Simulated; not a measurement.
Cell and atoms are relaxed with the symmetry kept. Start:

```yaml
crystal:
  lattice:
    - [3.60675, 0.00000, 0.00000]
    - [0.00000, 3.60675, 0.00000]
    - [0.00000, 0.00000, 5.53047]
  atoms:
    - { symbol: Zr, position: [0.00000, 0.50000, 0.18774] }
    - { symbol: Zr, position: [0.50000, 0.00000, 0.81226] }
    - { symbol: S, position: [0.00000, 0.50000, 0.70323] }
    - { symbol: S, position: [0.50000, 0.00000, 0.29677] }
```

These are results of an electronic-structure code, DFT PBE, scalar-relativistic, plane waves, PAW, not measurements.

Plane waves to 420 eV, a k mesh through Γ of 12×12×8 on the computed 4-atom cell and Gaussian smearing (0.10 eV); no spin polarisation.

**Question.** What does it relax to?

**Answer.** The volume is unchanged to within 0.01 Å³/atom to 17.99 Å³/atom, and the energy changes by under 0.1 meV/atom. Final structure:
```
Zr S
1.0
     3.60675    0.00000    0.00000
     0.00000    3.60675    0.00000
     0.00000    0.00000    5.53047
Zr S
2 2
Direct
  0.00000 0.50000 0.18774
  0.50000 0.00000 0.81226
  0.00000 0.50000 0.70323
  0.50000 0.00000 0.29677
```

Cost: the PBE cell relaxation behind this (4 atoms in its input) needed 23 s of wall time on one thread (processor not recorded). The program was a development build.
